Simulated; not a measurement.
NbRu: equation of state with LDA

Crystal: NbRu.

```xyz
2
Lattice="3.0000 0.0000 0.0000 0.0000 3.0000 0.0000 0.0000 0.0000 3.3800" Properties=species:S:1:pos:R:3 pbc="T T T"
Ru    1.5000    1.5000    1.6900
Nb    0.0000    0.0000    0.0000
```

```json
{
  "Program": "unnamed code",
  "Task": "equation of state",
  "Functional": "LDA",
  "Potentials or basis": "all-electron LAPW, scalar-relativistic",
  "Basis error allowed": "0.001 eV/atom",
  "k mesh": "9 × 9 × 8",
  "Occupations": "fermi-dirac, width 0.05 eV",
  "Spin": "no spin polarisation"
}
```

```
Equilibrium volume                        : 15.19 Å³/atom
Bulk modulus at fixed shape and positions : 266 GPa
Pressure derivative of the bulk modulus   : 4.2
```

Energy against volume, from the lowest point:
```tsv
volume (Å³/atom)	energy (meV/atom)
14.297	48.23
14.602	20.17
14.906	4.51
15.210	0.00
15.514	5.56
15.818	20.19
16.123	42.97
```

All runs of the series together: 110 s on 1 thread of AMD EPYC 7R13 Processor (Zen 3) (shared host).

Caveat: the cell was scaled at fixed shape and fractional positions, which overstates the stiffness of a crystal with free parameters, most of all of layers and chains.
